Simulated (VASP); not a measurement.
# LiBr (LiBr (Fm-3m)) (Fm-3m) in VASP: vibrations by perturbation theory with LDA

Aim: the vibrations by perturbation theory of LiBr (LiBr (Fm-3m)) with LDA.

Program: VASP 6.6.1. These are calculated values, not measurements. Logs are shortened: lines on timing, memory, paths and dates and some standing lists are left out, and cuts for length are marked.

## Step 1: The cell of the first run

Symmetry: Fm-3m, No. 225, cubic system. The conventional cell has a = 5.310 Å, b = 5.310 Å, c = 5.310 Å, α = 90.00°, β = 90.00°, γ = 90.00°. Li (site symmetry m-3m) has 6 Br at 2.66 Å within 3.5 Å. Br (site symmetry m-3m) has 6 Li at 2.66 Å within 3.5 Å.

## Step 2: Vibrations by perturbation theory, LDA

Input file INCAR:

```
SYSTEM = LiBr
PREC     = Accurate       ! precision mode
ENCUT    = 520            ! plane-wave cutoff, eV
EDIFF    = 1E-8           ! SCF threshold, eV
ISMEAR   = 0              ! smearing method
SIGMA    = 0.01           ! smearing width, eV
LREAL    = .False.        ! projectors in reciprocal space
LASPH    = .True.         ! aspherical terms in the spheres
NELM     = 60             ! most SCF steps
ALGO     = Normal         ! electronic algorithm
ISIF     = 2              ! what is computed and relaxed
LWAVE    = .False.        ! write WAVECAR
LCHARG   = .False.        ! write CHGCAR
GGA      = CA             ! functional
IBRION   = 8              ! ionic algorithm
NSW      = 1              ! ionic steps
LEPSILON = .True.         ! dielectric tensor by DFPT
```

Input file KPOINTS:

```
Automatic mesh
0
Gamma
  7 7 7
  0 0 0
```

Input file POSCAR:

```
LiBr
1.0
    0.0000000000      2.6551369660      2.6551369660
    2.6551369660      0.0000000000      2.6551369660
    2.6551369660      2.6551369660      0.0000000000
Li Br
1 1
Direct
    0.0000000000      0.0000000000      0.0000000000
    0.5000000000      0.5000000000      0.5000000000
```

Potentials or basis: VASP PAW LDA potentials, release 64 (Li_sv, Br).

The run is started by

```bash
cat potpaw_LDA.64/Li_sv/POTCAR potpaw_LDA.64/Br/POTCAR > POTCAR
mpirun -np 1 vasp_std > vasp.out
```

OUTCAR:

```text
SYSTEM = LiBr
   PREC = Accurate
   ENCUT = 520
   EDIFF = 1E-8
   ISMEAR = 0
   LREAL = .False.
   LASPH = .True.
   NELM = 60
   ISIF = 2
   GGA = CA
   IBRION = 8
   NSW = 1
   LEPSILON = .True.

 ion  position               nearest neighbor table
   1  0.000  0.000  0.000-   2 2.66   2 2.66   2 2.66   2 2.66   2 2.66   2 2.66
   2  0.500  0.500  0.500-   1 2.66   1 2.66   1 2.66   1 2.66   1 2.66   1 2.66

  LATTYP: Found a face centered cubic cell.
 ALAT       =     5.3102739320

  Lattice vectors:

 A1 = (   0.0000000000,   2.6551369660,   2.6551369660)
 A2 = (   2.6551369660,   0.0000000000,   2.6551369660)
 A3 = (   2.6551369660,   2.6551369660,   0.0000000000)

Analysis of symmetry for initial positions (statically):
=====================================================================
 Subroutine PRICEL returns:
 Original cell was already a primitive cell.

 Routine SETGRP: Setting up the symmetry group for a
 face centered cubic supercell.

 Subroutine GETGRP returns: Found 48 space group operations
 (whereof 48 operations were pure point group operations)
 out of a pool of 48 trial point group operations.

The static configuration has the point symmetry O_h .

Analysis of symmetry for dynamics (positions and initial velocities):
=====================================================================
 Subroutine PRICEL returns:
 Original cell was already a primitive cell.

 Routine SETGRP: Setting up the symmetry group for a
 face centered cubic supercell.

 Subroutine GETGRP returns: Found 48 space group operations
 (whereof 48 operations were pure point group operations)
 out of a pool of 48 trial point group operations.

The dynamic configuration has the point symmetry O_h .

 Subroutine INISYM returns: Found 48 space group operations
 (whereof 48 operations are pure point group operations),
 and found     1 'primitive' translations

----------------------------------------------------------------------------------------

                                     Primitive cell

  volume of cell :      37.4361

  direct lattice vectors                    reciprocal lattice vectors
     0.000000000  2.655136966  2.655136966    -0.188314202  0.188314202  0.188314202
     2.655136966  0.000000000  2.655136966     0.188314202 -0.188314202  0.188314202
     2.655136966  2.655136966  0.000000000     0.188314202  0.188314202 -0.188314202

  length of vectors
     3.754930707  3.754930707  3.754930707     0.326169766  0.326169766  0.326169766

  position of ions in fractional coordinates (direct lattice)
     0.000000000  0.000000000  0.000000000
     0.500000000  0.500000000  0.500000000

  ion indices of the primitive-cell ions
   primitive index   ion index
                 1           1
                 2           2

----------------------------------------------------------------------------------------

 KPOINTS: Automatic mesh

Automatic generation of k-mesh.
 Grid dimensions read from file:
[... 386 lines left out ...]
 ------------------------------------------------------

 Free energy of the ion-electron system (eV)
  ---------------------------------------------------
  ---------------------------------------------------
  free energy    TOTEN  =        -0.30613197 eV

  energy without entropy =       -0.30613197

------------------------ aborting loop because EDIFF is reached ----------------------------------------

--------------------------------------- Ionic step        2  -------------------------------------------

------------------------ aborting loop because EDIFF is reached ----------------------------------------

--------------------------------------- Ionic step        3  -------------------------------------------

------------------------ aborting loop because EDIFF is reached ----------------------------------------

 PIEZOELECTRIC TENSOR FIELD DIRECTION 3  (e Angst)
 -----------------------------------------------------------------------------
    -0.00039  0.00000  0.00000           (  0.00000  0.00000  0.00000)
     0.00000 -0.00039 -0.00000           (  0.00000  0.00000  0.00000)
     0.00000  0.00000 -0.00030           (  0.00000  0.00000  0.00000)

 PIEZOELECTRIC TENSOR FIELD DIRECTION 3  (C/m^2)
 -----------------------------------------------------------------------------
    -0.00017  0.00000  0.00000
     0.00000 -0.00017 -0.00000
     0.00000  0.00000 -0.00013

--------------------------------------- Ionic step        4  -------------------------------------------

------------------------ aborting loop because EDIFF is reached ----------------------------------------

[... ionic steps 5 to 6 ...]

--------------------------------------- Ionic step        7  -------------------------------------------

 Free energy of the ion-electron system (eV)
  ---------------------------------------------------
  ---------------------------------------------------
  free energy    TOTEN  =        -0.13521578 eV

  energy without entropy =       -0.13521578

------------------------ aborting loop because EDIFF is reached ----------------------------------------

 INTERNAL STRAIN TENSOR  FOR ION    2  DIRECTION 1   (eV/Angst):
 -----------------------------------------------------------------------------
     0.00130  0.00000  0.00000
     0.00000  0.01086  0.00000
     0.00000  0.00000  0.01086

 MACROSCOPIC STATIC DIELECTRIC TENSOR (including local field effects in DFT)
 ------------------------------------------------------
           3.702914     0.000000    -0.000000
           0.000000     3.702914    -0.000000
          -0.000000     0.000000     3.702914
 ------------------------------------------------------

 PIEZOELECTRIC TENSOR (including local field effects)  for field in x, y, z        (e  Angst)
          XX          YY          ZZ          XY          YZ          ZX
  --------------------------------------------------------------------------------
  x     0.00000     0.00000     0.00000     0.00000     0.00000     0.00000
  y     0.00000     0.00000     0.00000     0.00000     0.00000     0.00000
  z     0.00000     0.00000     0.00000     0.00000     0.00000     0.00000

 PIEZOELECTRIC TENSOR (including local field effects)  for field in x, y, z        (C/m^2)
          XX          YY          ZZ          XY          YZ          ZX
  --------------------------------------------------------------------------------
  x     0.00000     0.00000     0.00000     0.00000     0.00000     0.00000
  y     0.00000     0.00000     0.00000     0.00000     0.00000     0.00000
  z     0.00000     0.00000     0.00000     0.00000     0.00000     0.00000

 BORN EFFECTIVE CHARGES (including local field effects) (in |e|, cummulative output)
 ---------------------------------------------------------------------------------
 ion    1
    1     1.21402    -0.00000    -0.00000
    2     0.00000     1.21402    -0.00000
    3    -0.00000     0.00000     1.21402
 ion    2
    1    -1.21402     0.00000     0.00000
    2    -0.00000    -1.21402     0.00000
    3     0.00000    -0.00000    -1.21402

 INTERNAL STRAIN TENSOR FOR ION    2 for displacements in x,y,z  (eV/Angst):
          X           Y           Z          XY          YZ          ZX
  --------------------------------------------------------------------------------
  x     0.00000     0.00000     0.00000     0.00000     0.00000     0.00000
  y     0.00000     0.00000     0.00000     0.00000     0.00000     0.00000
  z     0.00000     0.00000     0.00000     0.00000     0.00000     0.00000

 SECOND DERIVATIVES (NOT SYMMETRIZED)
 ------------------------------------
               1X          1Y          1Z          2X          2Y          2Z
  1X    -0.900955    0.000000    0.000000    0.900955    0.000000    0.000000
  1Y     0.000000   -0.900955    0.000000    0.000000    0.900955    0.000000
  1Z     0.000000    0.000000   -0.900955    0.000000    0.000000    0.900955
  2X     0.920175    0.000000    0.000000   -0.920175    0.000000    0.000000
  2Y     0.000000    0.920175    0.000000    0.000000   -0.920175    0.000000
  2Z     0.000000    0.000000    0.920175    0.000000    0.000000   -0.920175

 Eigenvectors and eigenvalues of the dynamical matrix
 ----------------------------------------------------

   1 f  =    5.850310 THz    36.758585 2PiTHz  195.145351 cm-1    24.194929 meV
             X         Y         Z           dx          dy          dz
      0.000000  0.000000  0.000000     0.000000    0.957998    0.000000
      2.655137  2.655137  2.655137     0.000000   -0.286776    0.000000
[... 21 lines left out ...]
   6 f/i=    0.016964 THz     0.106586 2PiTHz    0.565848 cm-1     0.070156 meV
             X         Y         Z           dx          dy          dz
      0.000000  0.000000  0.000000     0.000000   -0.286776    0.000000
      2.655137  2.655137  2.655137     0.000000   -0.957998    0.000000

--------------------------------------------------------------------------------------------------------

 MACROSCOPIC STATIC DIELECTRIC TENSOR IONIC CONTRIBUTION
 ------------------------------------------------------
           7.823290    -0.000000    -0.000000
          -0.000000     7.823290    -0.000000
          -0.000000    -0.000000     7.823290
 ------------------------------------------------------

 ELASTIC MODULI CONTR FROM IONIC RELAXATION (kBar)
 Direction    XX          YY          ZZ          XY          YZ          ZX
 --------------------------------------------------------------------------------
 XX           0.0000      0.0000      0.0000      0.0000      0.0000      0.0000
 YY           0.0000      0.0000      0.0000      0.0000      0.0000      0.0000
 ZZ           0.0000      0.0000      0.0000      0.0000      0.0000      0.0000
 XY           0.0000      0.0000      0.0000      0.0000      0.0000      0.0000
 YZ           0.0000      0.0000      0.0000      0.0000      0.0000      0.0000
 ZX           0.0000      0.0000      0.0000      0.0000      0.0000      0.0000
 --------------------------------------------------------------------------------

 PIEZOELECTRIC TENSOR IONIC CONTR  for field in x, y, z        (C/m^2)
          XX          YY          ZZ          XY          YZ          ZX
  --------------------------------------------------------------------------------
  x     0.00000     0.00000     0.00000     0.00000     0.00000     0.00000
  y     0.00000     0.00000     0.00000     0.00000     0.00000     0.00000
  z     0.00000     0.00000     0.00000     0.00000     0.00000     0.00000
```

It used 170 s of CPU time on 1 thread of Intel Xeon 6975P-C, on a shared host.

Results:

| Item | Value |
| --- | --- |
| Electronic dielectric tensor (diagonal) | 3.70 |
| Born charges (mean of the diagonal) | Li +1.21; Br -1.21 e |
| Highest phonon frequency at Γ, LO-TO splitting left out | 195 cm⁻¹ |

Phonon frequencies in cm⁻¹ (negative: imaginary):
| q point | frequencies |
| --- | --- |
| (0.000, 0.000, 0.000) | -1 -1 -1 195 195 195 |

Electronic dielectric tensor:
```
3.70 0.00 0.00
0.00 3.70 0.00
0.00 0.00 3.70
```

Born effective charge tensors (e):
atom 1, Li
```
1.21 0.00 0.00
0.00 1.21 0.00
0.00 0.00 1.21
```
atom 2, Br
```
-1.21  0.00  0.00
 0.00 -1.21  0.00
 0.00  0.00 -1.21
```
